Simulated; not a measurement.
**CoSn₂ at several levels of theory**

Method: DFT PBE, plane waves, PAW. The atoms stay where they are, in a cell that isn't relaxed at these levels; pressure is positive in compression. “Off” is scalar-relativistic.

```xyz
6
Lattice="-3.1825 3.1825 2.7285 3.1825 -3.1825 2.7285 3.1825 3.1825 -2.7285" Properties=species:S:1:pos:R:3 pbc="T T T"
Co    0.0000    0.0000    1.3642
Co    0.0000    0.0000    4.0927
Sn    1.0057    4.1882    0.0000
Sn    2.1768    1.0057    0.0000
Sn    2.1768   -1.0057    2.7285
Sn    1.0057    2.1768    2.7285
```

The plane-wave cutoff is 420 eV. The Γ-centred k-mesh is 8×8×8 and the occupation rule is Gaussian smearing, 0.1 eV.

```json
{"spin–orbit coupling": "off", "gap on mesh (eV)": "metal", "P (GPa)": "1.0", "largest force (eV/Å)": "0.855"}
{"spin–orbit coupling": "on", "gap on mesh (eV)": "metal", "P (GPa)": "1.0", "largest force (eV/Å)": "0.849"}
```

Wall times with 6 atoms in the input: PBE single point, 9.2 s on one thread of AMD EPYC 9R45 (Zen 5); PBE single point with spin-orbit coupling, 4.2 min on one thread of Intel Xeon at 2.7 GHz. This isn't a like-for-like benchmark. The hosts were shared with other jobs. The program was a development build.
